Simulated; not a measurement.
# Varying the input for BaCu$_{2}$As$_{2}$

All trials start from this input:

```yaml
crystal:
  lattice:
    - [-2.1165927426, 2.1165927426, 5.83341381]
    - [2.1165927426, -2.1165927426, 5.83341381]
    - [2.1165927426, 2.1165927426, -5.83341381]
  atoms:
    - { symbol: Ba, position: [0.0, 0.0, 0.0] }
    - { symbol: Cu, position: [0.25, 0.75, 0.5] }
    - { symbol: Cu, position: [0.75, 0.25, 0.5] }
    - { symbol: As, position: [0.6431398, 0.6431398, 0.0] }
    - { symbol: As, position: [0.3568602, 0.3568602, 0.0] }
basis:
  ecutwfc: 420
kpoints:
  mp_grid: { grid: [6, 6, 6] }
hamiltonian:
  xc: pbe
scf:
  occupations: { method: gaussian, width: 0.1 }
output:
  forces: true
  stress: true
  eigenvalues: true
```

Command:

```bash
dft run input.yaml --threads 1 --pin off --max-ram 1331MiB --backend cpu --events-out ev --progress --plain --runs-dir out
```

The run converges in 8 SCF iterations on 30 irreducible k-points: pressure 1.02 GPa, largest force 0.340 eV/Å, no gap.

These settings were drawn at random to show what each does; none of the numbers is a converged property of the crystal. Each trial's input is given as a difference from the reference's; energies are extrapolated to zero smearing where there is one, and pressure is positive in compression. Charged cells sit in a uniform background, and their pressures hang on that convention.

Trial 1:

```diff
 kpoints:
-  mp_grid: { grid: [6, 6, 6] }
+  mp_grid: { kspacing: 1.3 }
```

The run converges in 8 SCF iterations on 4 irreducible k-points: energy 194 meV per atom above the reference, pressure 1.67 GPa, largest force 0.795 eV/Å, no gap.

Trial 2:

```diff
 kpoints:
-  mp_grid: { grid: [6, 6, 6] }
+  mp_grid: { grid: [3, 1, 4] }
 hamiltonian:
+  dispersion: rvv10
 scf:
+  max_iter: 50
+magnetization:
+  spin_polarized: true
+  initial_magnetization: 1.0
+  spin_locking: { lock_magnetization: hard }
```

The program refuses the input:

```text
Error: inconsistent input (hamiltonian.dispersion, hamiltonian.xc): `dispersion: rvv10` has no transferable b for PBE exchange — Sabatini et al. (2013) fitted b=6.3 to rPW86, and the PBE refits of Peng & Perdew (2017) are task-dependent (b=6.6 S22 / b=10.0 layered). Use `xc: {exchange: rpw86 …
```

Next try, with these keys changed back:

```diff
 hamiltonian:
-  dispersion: rvv10
```

The run converges in 13 SCF iterations on 7 irreducible k-points: energy 36.2 meV per atom below the reference, pressure 0.10 GPa, largest force 0.261 eV/Å, no gap, cell moment 1.00 μB. It warns that the SCF threshold is loose for the stress; that the mesh lowers the symmetry.

Trial 3:

```diff
 basis:
-  ecutwfc: 420
+  ecutwfc: 280
 hamiltonian:
-  xc: pbe
+  xc: blyp
 scf:
+  n_extra_bands: 12
```

The run converges in 9 SCF iterations on 30 irreducible k-points: pressure 5.57 GPa, largest force 0.458 eV/Å, no gap. It warns that the cutoff lies under the recommended one, 420 eV for these potentials. Forces of BLYP on these PAW sets can be off by 10 %.

Trial 4:

```diff
+total_charge: -0.1
 kpoints:
-  mp_grid: { grid: [6, 6, 6] }
+  mp_grid: { grid: [2, 2, 2] }
 hamiltonian:
+  hubbard: { sites: [{ species: Cu, l: d, u: 5.8, j: 1.1 }] }
 output:
+  populations: true
```

The run converges in 14 SCF iterations on 4 irreducible k-points: pressure 2.19 GPa (with the neutralising background of the charged cell), largest force 0.855 eV/Å, no gap. It warns that the count of filled bands differs between k-points. Under a U the state reached may not be the lowest.

Trial 5:

```diff
+total_charge: -2
 kpoints:
-  mp_grid: { grid: [6, 6, 6] }
+  mp_grid: { grid: [2, 2, 2], shift: [0.5, 0.5, 0.5] }
+accuracy: medium
```

The run converges in 13 SCF iterations on 3 irreducible k-points: pressure -6.17 GPa (with the neutralising background of the charged cell), largest force 0.819 eV/Å, no gap.

Trial 6 (volume scaled):

```diff
 crystal:
   lattice:
-    - [-2.1165927426, 2.1165927426, 5.83341381]
-    - [2.1165927426, -2.1165927426, 5.83341381]
-    - [2.1165927426, 2.1165927426, -5.83341381]
+    - [-1.8917774307, 1.8917774307, 5.2138138658]
+    - [1.8917774307, -1.8917774307, 5.2138138658]
+    - [1.8917774307, 1.8917774307, -5.2138138658]
 kpoints:
-  mp_grid: { grid: [6, 6, 6] }
+  mp_grid: { grid: [2, 2, 2] }
 hamiltonian:
-  xc: pbe
+  xc: revpbe
 scf:
-  occupations: { method: gaussian, width: 0.1 }
+  occupations: { method: cold, width: "0.005 Ry" }
+  mixing: { beta: 0.64, preconditioner: none }
+  initial_density: { chi_scale: 0, normalization: atom }
+  max_iter: 79
```

The run converges in 14 SCF iterations on 4 irreducible k-points: pressure 54.75 GPa, largest force 4.991 eV/Å, no gap. Forces of revPBE on these PAW sets can be off by 10 %.

Trial 7:

```diff
 kpoints:
-  mp_grid: { grid: [6, 6, 6] }
+  mp_grid: { kspacing: 1.0 }
 hamiltonian:
+  dispersion: none
 scf:
+  mixing:
+    beta: 0.035
+    ndim: 1
+    preconditioner: local_kerker
+    globalisation: backtrack
+  initial_density: { chi_scale: 0, normalization: atom }
+  max_iter: 100
```

The run converges in 83 SCF iterations on 6 irreducible k-points: pressure 0.89 GPa, largest force 0.498 eV/Å, no gap.

Trial 8:

```diff
-basis:
-  ecutwfc: 420
+basis: {}
 kpoints:
-  mp_grid: { grid: [6, 6, 6] }
+  mp_grid: { grid: [1, 1, 1] }
 hamiltonian:
+  dispersion: none
 scf:
+  max_iter: 40
```

The run converges in 12 SCF iterations on 1 irreducible k-point: pressure 8.66 GPa, largest force 2.083 eV/Å.

Wall-clock times with 5 atoms in the input, where recorded: revPBE single point, 4.7 s; PBE single point (6 runs), 2.5 to 20 s each; PBE+U single point, 10 s; BLYP single point, 11 s. They ran on one thread (processor not recorded). The times give a sense of scale, and aren't a controlled comparison. The program was a development build.
